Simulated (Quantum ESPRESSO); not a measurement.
# HgSe: equation of state with PBE

The system is HgSe.

```
CELL_PARAMETERS angstrom
0.00000 3.03900 3.03900
3.03900 0.00000 3.03900
3.03900 3.03900 0.00000
ATOMIC_POSITIONS crystal
Hg 0.00000 0.00000 0.00000
Se 0.75000 0.75000 0.75000
```

- Program: Quantum ESPRESSO 7.5
- Task: equation of state
- Functional: PBE
- Potentials or basis: SSSP 1.3 efficiency PBE
- Cutoff: 816 eV
- Density cutoff: 5987 eV
- k mesh: 8 × 8 × 8
- Occupations: fermi-dirac, width 0.05 eV
- Spin: no spin polarisation
- Mixing beta: 0.5
- Most SCF iterations: 120
- SCF threshold: 4e-10 Ry

* Equilibrium volume: 30.58 Å³/atom (rough: see the caveat)
* Bulk modulus: 43 GPa (rough)

Energy against volume, from the lowest point:
| volume (Å³/atom) | energy (meV/atom) |
| --- | --- |
| 26.383 | 100.58 |
| 26.944 | 71.48 |
| 27.505 | 48.04 |
| 28.067 | 29.70 |
| 28.628 | 15.88 |
| 29.189 | 6.12 |
| 29.751 | 0.00 |

All runs of the series together: 6.7 min on 1 thread of AMD EPYC 7R43 64-Core Processor (Zen 3), with other jobs on the host.

Caveat: the minimum lies near or beyond the end of the volumes run. The run has no spin-orbit coupling, so splittings on Hg are missing.
